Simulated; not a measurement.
The system is SiOs.

```
Os Si
1.0
     2.93779    0.00000    0.00000
     0.00000    2.93779    0.00000
     0.00000    0.00000    2.93779
Os Si
1 1
Direct
  0.00000 0.00000 0.00000
  0.50000 0.50000 0.50000
```

The cell comes from a database or a generator and needn't be the stable form of this composition.

| Item | Value |
| --- | --- |
| Program | unnamed code |
| Task | relaxation of cell and atoms |
| Functional | Slater exchange only |
| Potentials or basis | all-electron LAPW, point nuclei |
| Density cutoff | 1099 eV |
| Basis error allowed | 0.001 eV/atom |
| k mesh | 9 × 9 × 9 |
| Occupations | fermi-dirac, width 0.025 eV |
| Spin | no spin polarisation |

At the start: volume 12.68 Å³/atom.

How do energy, volume and symmetry change on relaxing?

Over 5 steps the energy falls by 7.8 meV/atom and the volume is 13.01 Å³/atom (+2.6 %); space group Pm-3m (No. 221, to 0.05 Å).

Step by step:
```csv
step,energy change (eV),largest force (eV/Å),volume (Å³)
1,0.0000,0.0000,25.35
2,-0.0133,0.0000,26.29
3,-0.0156,0.0000,26.04
4,-0.0156,0.0000,26.02
5,-0.0156,0.0000,26.02
```

Final structure:
```
Os Si
1.0
     2.96326    0.00000    0.00000
     0.00000    2.96326    0.00000
     0.00000    0.00000    2.96326
Os Si
1 1
Direct
  0.00000 0.00000 0.00000
  0.50000 0.50000 0.50000
```

The run behind this (2 atoms in its input) took 25 s on one thread of Arm Neoverse V2, with a peak memory of 0.36 GiB. Command: `dft run input.yaml --threads 1 --pin off --max-ram 2560MiB --backend cpu --events-out ev --progress --plain --runs-dir out`. The host was shared with other jobs. The program was a development build.
